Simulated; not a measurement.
Runs of the program on Ti2Sn. Symmetry: P6_3/mmc, No. 194, hexagonal system. Conventional cell: a = 4.653 Å, b = 4.653 Å, c = 5.700 Å, α = 90.00°, β = 90.00°, γ = 120.00°. Sn (site symmetry -6m2) is surrounded by 11 Ti at 2.69 to 3.04 Å. Ti (site symmetry -3m) has 8 Ti at 2.85 to 3.04 Å and 6 Sn at 3.04 Å as nearest neighbours. Around Ti (site symmetry -6m2) lie 5 Sn at 2.69 to 2.85 Å and 6 Ti at 3.04 Å.

```csv
task,level,cell,k mesh,points for each segment of the path,pressure (GPa),relaxed volume (Å³/atom)
relaxation of cell and atoms,PBEsol,relaxed,7 × 7 × 5,-,0.0,17.69
band structure,PBEsol,as given,7 × 7 × 5,14,-0.5,-
relaxation of cell and atoms,LDA,relaxed,7 × 7 × 5,-,0.0,(a)
single point,PBEsol,as given,7 × 7 × 5,-,-0.5,-
```

Alike in all rows: potentials or basis built-in PAW; no spin polarisation; cutoff (eV) 420; smearing fermi-dirac 0.05 eV.

Task: Estimate the missing entries.

Result: (a) 17.15.

Caveats: the PAW data sets come from PBE, with cores solved anew for the run's functional, which leaves a small shift of forces and pressure; the plane-wave basis is chosen anew once the cell has moved, so the energies of steps on either side of that aren't comparable (some runs).

Not every run made on this cell is shown here.

Wall time of the runs with 6 atoms in the input: PBEsol single point, 3.9 s on one thread; PBEsol band structure, 15 s on one thread; PBEsol cell relaxation, 27 s on one thread; LDA cell relaxation, 56 s on 2 threads. They ran on Intel Xeon at 2.3 GHz or Intel Xeon at 2.5 GHz (Skylake/Cascade Lake). Each time covers all that its run computed. The hosts were shared with other jobs. The program was a development build.
